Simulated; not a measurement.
**ScCu: equal strain of all cell vectors**

The task here is to estimate one member of a computed series from the others.

Method: DFT PBE, scalar-relativistic, plane waves, PAW.

## Starting point

Symmetry: Pm-3m, No. 221, cubic system. Conventional cell: a = 3.259 Å, b = 3.259 Å, c = 3.259 Å, α = 90.00°, β = 90.00°, γ = 90.00°. Sc (site symmetry m-3m) has 8 Cu at 2.82 Å as nearest neighbours. Cu (site symmetry m-3m) is surrounded by 8 Sc at 2.82 Å.

As a file:

```cif
data_structure
_symmetry_space_group_name_H-M 'Pm-3m'
_symmetry_Int_Tables_number 221
_cell_length_a 3.2587
_cell_length_b 3.2587
_cell_length_c 3.2587
_cell_angle_alpha 90.000
_cell_angle_beta 90.000
_cell_angle_gamma 90.000
_cell_volume 34.60
loop_
_atom_site_label
_atom_site_type_symbol
_atom_site_symmetry_multiplicity
_atom_site_Wyckoff_symbol
_atom_site_fract_x
_atom_site_fract_y
_atom_site_fract_z
_atom_site_occupancy
Sc1 Sc 1 b 0.50000 0.50000 0.50000 1
Cu1 Cu 1 a 0.00000 0.00000 0.00000 1
```

It is the result of an earlier relaxation at this level (volume 17.30 Å³/atom; gap on the mesh: none (metal)).

The unstrained cell was computed beforehand with the same settings: E(σ→0) = -8761.5529 eV for 2 atoms, gap none (metal).

Set-up of the first run:

input.yaml reads:

```yaml
crystal:
  lattice:
    - [3.2260889943, 0.0, 0.0]
    - [0.0, 3.2260889943, 0.0]
    - [0.0, 0.0, 3.2260889943]
  atoms:
    - { symbol: Sc, position: [0.5, 0.5, 0.5] }
    - { symbol: Cu, position: [0.0, 0.0, 0.0] }
basis:
  ecutwfc: 420
kpoints:
  mp_grid: { grid: [14, 14, 14] }
hamiltonian:
  xc: pbe
scf:
  occupations: { method: gaussian, width: 0.1 }
output:
  forces: true
  stress: true
  eigenvalues: true
```

Among the steps run: The cell strained by -1.0 %; Strain +1.0 %; At -2.0 %; Strain +2.0 %; At -3.0 %; The cell strained by +3.0 %.

One of the session's tables, all rows but one given; the rest of the session is left out.

Lengths are those of the vectors of the cell that was run; stresses in GPa:

| strain (%) | ΔE (meV/atom) | a (Å) | b (Å) | c (Å) |
| --- | --- | --- | --- | --- |
| -3.0 | 42.9 | 3.161 | 3.161 | 3.161 |
| -2.0 | 18.4 | 3.194 | 3.194 | 3.194 |
| -1.0 | 4.4 | 3.226 | 3.226 | 3.226 |
| +0.0 | 0.0 | 3.259 | 3.259 | 3.259 |
| +1.0 | ? | ? | ? | ? |
| +2.0 | 16.3 | 3.324 | 3.324 | 3.324 |
| +3.0 | 35.4 | 3.356 | 3.356 | 3.356 |

**Question.** Estimate the row for strain (%) = +1.0.

Worked estimate for «ΔE (meV/atom)». A straight line through the neighbours (0.0, 0.0) and (2.0, 16.3) gives 0.0 + (16.3 − 0.0) × (1.0 − 0.0) / (2.0 − 0.0) = 8.2; a parabola fitted to 4 rows on both sides gives 4.2.

The run gave: ΔE (meV/atom): 4.2; a (Å): 3.291; b (Å): 3.291; c (Å): 3.291. In «ΔE (meV/atom)» the line misses by +4.0 and the parabola by 0.0.

ΔE is over the unstrained cell. Stress in GPa, positive in compression, on the Cartesian axes of the input. 

Wall times with 2 atoms in the input: PBE single point (7 runs), 2.9 to 3.5 s each on one thread (processor not recorded); PBE cell relaxation, 23 s on one thread of Arm Neoverse V1. Launch command of the longest: `dft run input.yaml --threads 1 --pin off --max-ram 2560MiB --backend cpu --events-out ev --progress --plain --runs-dir out`. This isn't a like-for-like benchmark. Some hosts were shared with other jobs. The program was a development build.
